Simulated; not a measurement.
# ZnCdSe2: the cost of one run

Program: an electronic-structure code. Level of theory: DFT PBE, scalar-relativistic, plane waves, PAW. These are calculated values, not measurements.

## (1) The system as given

It takes space group P-4m2 (No. 115, tetragonal). The conventional cell has a = 4.150 Å, b = 4.150 Å, c = 5.962 Å, α = 90.00°, β = 90.00°, γ = 90.00°. Zn (site symmetry -4m2) is surrounded by 4 Se at 2.47 Å. Cd (site symmetry -4m2) has 4 Se at 2.64 Å as nearest neighbours. Se (site symmetry 2mm) has 2 Zn at 2.47 Å and 2 Cd at 2.64 Å as nearest neighbours.

Structure file:

```xyz
16
Lattice="0.0000 8.3009 0.0000 -8.3009 0.0000 0.0000 4.1505 -4.1505 5.9620" Properties=species:S:1:pos:R:3 pbc="T T T"
Zn   -2.0752    2.0752    2.9810
Zn   -2.0752   -2.0752    2.9810
Zn    2.0752    2.0752    2.9810
Zn    2.0752   -2.0752    2.9810
Cd   -4.1505    0.0000    0.0000
Cd   -4.1505    4.1505    0.0000
Cd    0.0000    0.0000    0.0000
Cd    0.0000    4.1505    0.0000
Se   -4.1505    2.0752    4.3289
Se   -4.1505   -2.0752    4.3289
Se    0.0000    2.0752    4.3289
Se    0.0000   -2.0752    4.3289
Se   -2.0752    0.0000    1.6331
Se   -2.0752    4.1505    1.6331
Se   -6.2257    0.0000    1.6331
Se   -6.2257    4.1505    1.6331
```

It goes back to an entry of the Materials Project, which need not be the stable form.

The cell is taken as given, not relaxed at this level.

## (2) Reference: the perfect supercell

File input.yaml:

```yaml
crystal:
  lattice:
    - [0.0, 8.30090452, 0.0]
    - [-8.30090452, 0.0, 0.0]
    - [4.15045226, -4.15045226, 5.96197231]
  atoms:
    - { symbol: Zn, position: [0.5, 0.5, 0.5] }
    - { symbol: Zn, position: [0.0, 0.5, 0.5] }
    - { symbol: Zn, position: [0.5, 0.0, 0.5] }
    - { symbol: Zn, position: [0.0, 0.0, 0.5] }
    - { symbol: Cd, position: [0.0, 0.5, 0.0] }
    - { symbol: Cd, position: [0.5, 0.5, 0.0] }
    - { symbol: Cd, position: [0.0, 0.0, 0.0] }
    - { symbol: Cd, position: [0.5, 0.0, 0.0] }
    - { symbol: Se, position: [0.613038705, 0.863038705, 0.72607741] }
    - { symbol: Se, position: [0.113038705, 0.863038705, 0.72607741] }
    - { symbol: Se, position: [0.613038705, 0.363038705, 0.72607741] }
    - { symbol: Se, position: [0.113038705, 0.363038705, 0.72607741] }
    - { symbol: Se, position: [0.136961295, 0.386961295, 0.27392259] }
    - { symbol: Se, position: [0.636961295, 0.386961295, 0.27392259] }
    - { symbol: Se, position: [0.136961295, 0.886961295, 0.27392259] }
    - { symbol: Se, position: [0.636961295, 0.886961295, 0.27392259] }
  symmetry: { detect: false }
basis:
  ecutwfc: 420
kpoints:
  mp_grid: { grid: [2, 2, 2], shift: [0.5, 0.5, 0.5] }
hamiltonian:
  xc: pbe
scf:
  occupations: { method: gaussian, width: 0.1 }
output:
  forces: true
  stress: true
  eigenvalues: true
```

Run with:

```sh
$ dft run input.yaml --threads 4 --pin off --max-ram 5120MiB --backend cpu --events-out ev --progress --plain --runs-dir out
```

Q: Estimate wall time and peak memory on 4 threads of an x86-64 CPU, shared host.

About 4.6 s, with a peak of 1.5 GiB.
